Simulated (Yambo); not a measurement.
# BeSe: optical spectrum with LDA

Crystal: BeSe.

```xyz
2
Lattice="0.0000 2.5350 2.5350 2.5350 0.0000 2.5350 2.5350 2.5350 0.0000" Properties=species:S:1:pos:R:3 pbc="T T T"
Se    3.8025    3.8025    3.8025
Be    0.0000    0.0000    0.0000
```

```
Program                             : Yambo 5.3.0
Task                                : optical spectrum
Functional                          : LDA
Potentials or basis                 : PseudoDojo 0.4.1 SR LDA stringent
Cutoff                              : 1442 eV
Density cutoff                      : 5769 eV
k mesh                              : 6 × 6 × 6
Occupations                         : fixed
Spin                                : no spin polarisation
k mesh of the self-consistent run   : 10 × 10 × 10
Form of the LDA                     : PW92
Direction of the field or of q to 0 : x + y + z
Broadening                          : 0.1 eV
Kernel                              : none (independent particles)
Top of the energy range             : 30 eV
Energy points                       : 300
Correction of the levels            : none
Bands in the response               : 39
```

```
Band gap on the k mesh, mean-field level       : 2.39 eV, indirect (least direct gap 4.49 eV)
Electronic dielectric constant along the field : 6.95
```

Dielectric function (along the field direction of the input):
```csv
energy (eV),real part,imaginary part
0.30,6.97,0.09
0.80,7.05,0.10
1.30,7.22,0.10
1.81,7.48,0.12
2.31,7.87,0.14
2.81,8.46,0.18
3.31,9.33,0.26
3.81,10.78,0.42
4.31,13.77,1.20
4.82,20.06,5.52
5.32,16.71,13.15
5.82,16.65,30.41
6.32,-16.63,23.87
6.82,0.76,7.56
7.32,-5.35,5.85
7.83,2.47,5.09
8.33,-3.02,8.27
8.83,-0.14,8.19
9.33,-7.91,7.35
9.83,-6.53,2.16
10.33,-3.15,0.95
10.84,-2.43,1.17
11.34,-1.72,1.44
11.84,-1.99,1.62
12.34,-0.67,0.87
12.84,-1.28,1.25
13.34,-0.85,1.12
13.85,-0.69,0.82
14.35,-1.06,1.64
14.85,-1.00,0.70
15.35,-0.68,1.07
15.85,-0.72,0.30
16.35,-0.46,0.52
16.86,-0.13,0.50
17.36,0.10,0.56
17.86,-0.63,0.84
18.36,-0.31,0.25
18.86,-0.23,0.35
19.36,-0.01,0.16
19.97,0.30,0.45
```

Energy-loss function:
| energy (eV) | loss |
| --- | --- |
| 0.0 | 0.002 |
| 1.3 | 0.002 |
| 2.6 | 0.002 |
| 3.9 | 0.004 |
| 5.2 | 0.030 |
| 6.5 | 0.046 |
| 7.8 | 0.159 |
| 9.1 | 0.083 |
| 10.4 | 0.143 |
| 11.7 | 0.392 |
| 13.0 | 0.433 |
| 14.3 | 0.429 |
| 15.7 | 0.528 |
| 17.0 | 1.535 |
| 18.3 | 1.523 |
| 19.6 | 4.346 |
| 20.9 | 5.260 |
| 22.2 | 1.751 |
| 23.5 | 0.809 |
| 24.8 | 0.534 |
| 26.1 | 0.516 |
| 27.4 | 0.209 |
| 28.7 | 0.380 |
| 30.0 | 0.200 |

Run time: 2.7 min on 1 thread of Arm Neoverse V1, with other jobs on the host.

Caveat: spectra need much finer meshes, so this one isn't converged; independent-particle spectra lack excitons. LDA gaps usually lie below the measured ones, often by a third to a half.
